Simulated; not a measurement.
A first try at a comparison of functionals at one structure of HgTe, space group Cmcm, using the DFT code, driven from Python.

Input file `hgte.xyz`:
```text
4
Lattice="2.992518 -3.466929 0.0 2.992518 3.466929 0.0 0.0 0.0 5.798157" Properties=species:S:1:pos:R:3 pbc="T T T"
Hg    2.99251800    1.08826901    4.34861775
Hg    2.99251800   -1.08826901    1.44953925
Te    2.99251800   -1.97482516    4.34861775
Te    2.99251800    1.97482516    1.44953925
```

The cells in order, each with its output:

In [1]:
```python
import dft as az

crystal = az.Crystal.from_extxyz("hgte.xyz")
```

In [2]:
```python
[site.symbol for site in crystal.resolved().sites]
```
Out [2]:
```text
['Hg', 'Hg', 'Te', 'Te']
```

In [3]:
```python
base = (
    crystal.calculation()
    .occupations("fixed")
    .kpoints(6, 6, 4)
    .forces()
    .stress()
)
```

In [4]:
```python
rows = []
for value in ["blyp", "pbesol", "lda"]:
    data = base.functional(value).run(threads=1, pin="off").report
    rows.append((value, data["free_energy_ev"] / len(data["lattice"]["sites"]), data["n_iterations"], sum(data["stress_gpa"][i][i] for i in range(3)) / 3, max(abs(f) for row in data["forces_ev_ang"] for f in row), data["n_kpoints"]))
```
```text
DeckWarning: basis.ecutwfc = 420 eV, auto-derived from the records' recommended cutoffs: set by Hg (normal level)
RunWarning: iter 1: σ=0 fill of 36 bands saw a band overlap (occupied 10.8807 eV > unoccupied 8.8718 eV) — on an unconverged iterate often a transient of an unconverged empty band; one that stands at [...]
RunWarning: the bands overlap at the fill by count (36 filled at each k-point of a channel): the highest filled level, 10.992782 eV at k-index 17, stands 2.0215 eV over the lowest empty one, 8.971281 [...]
```

In [5]:
```python
print("  functional   F/atom (eV)    iterations       P (GPa)  max component (eV/A)      k-points")
for row in rows:
    print(f"{str(row[0]):>12s}  {row[1]:12.5f}  {row[2]:12d}  {row[3]:12.3f}  {row[4]:20.4f}  {row[5]:12d}")
```
```text
  functional   F/atom (eV)    iterations       P (GPa)  max component (eV/A)      k-points
        blyp  -10418.91624             7         4.522                0.0566            39
      pbesol  -10284.70660             6        -2.663                0.1548            39
         lda  -10174.72912             6        -4.229                0.2287            39
```

The session ran to its end, but the result can't be trusted. Why?

The fault: fixed occupations, though the bands overlap at this level of theory. Mended:

```diff
--- before
+++ after
@@
     crystal.calculation()
-    .occupations("fixed")
+    .occupations("fermi_dirac", width=0.05)
     .kpoints(6, 6, 4)
```

The cells in order, each with its output:

(earlier cells as before)

**Cell 3**
```python
base = (
    crystal.calculation()
    .occupations("fermi_dirac", width=0.05)
    .kpoints(6, 6, 4)
    .forces()
    .stress()
)
```

**Cell 4**
```python
rows = []
for value in ["blyp", "pbesol", "lda"]:
    data = base.functional(value).run(threads=1, pin="off").report
    rows.append((value, data["free_energy_ev"] / len(data["lattice"]["sites"]), data["n_iterations"], sum(data["stress_gpa"][i][i] for i in range(3)) / 3, max(abs(f) for row in data["forces_ev_ang"] for f in row), data["n_kpoints"]))
```
Output:
```text
DeckWarning: basis.ecutwfc = 420 eV, auto-derived from the records' recommended cutoffs: set by Hg (normal level)
```

**Cell 5**
```python
print("  functional   F/atom (eV)    iterations       P (GPa)  max component (eV/A)      k-points")
for row in rows:
    print(f"{str(row[0]):>12s}  {row[1]:12.5f}  {row[2]:12d}  {row[3]:12.3f}  {row[4]:20.4f}  {row[5]:12d}")
```
Output:
```text
  functional   F/atom (eV)    iterations       P (GPa)  max component (eV/A)      k-points
        blyp  -10418.98035             6         3.855                0.0657            39
      pbesol  -10284.77164             6        -3.349                0.1663            39
         lda  -10174.79590             6        -4.919                0.2394            39
```

Caveats:
- BLYP can be off by several per cent in the lattices of metals, and by several GPa in the pressure at a fixed cell.
- For a metal this k-point mesh is coarse: on a finer one energies can move by several to tens of meV an atom and pressures by half a GPa or more, differences at one mesh by less.
- Pressure is positive in compression.
- Spin-orbit coupling, which matters for elements this heavy, is left out.
- The structure comes from a database of computed cells and needn't be a stable or known phase.
- Warnings are shown shortened and without file and line.
- Total energies of different functionals can't be compared; pressures, moments and gaps at this one structure can.
- Run time: 21 s on 1 thread of Arm Neoverse V2, on a shared host, peak memory 0.51 GiB.
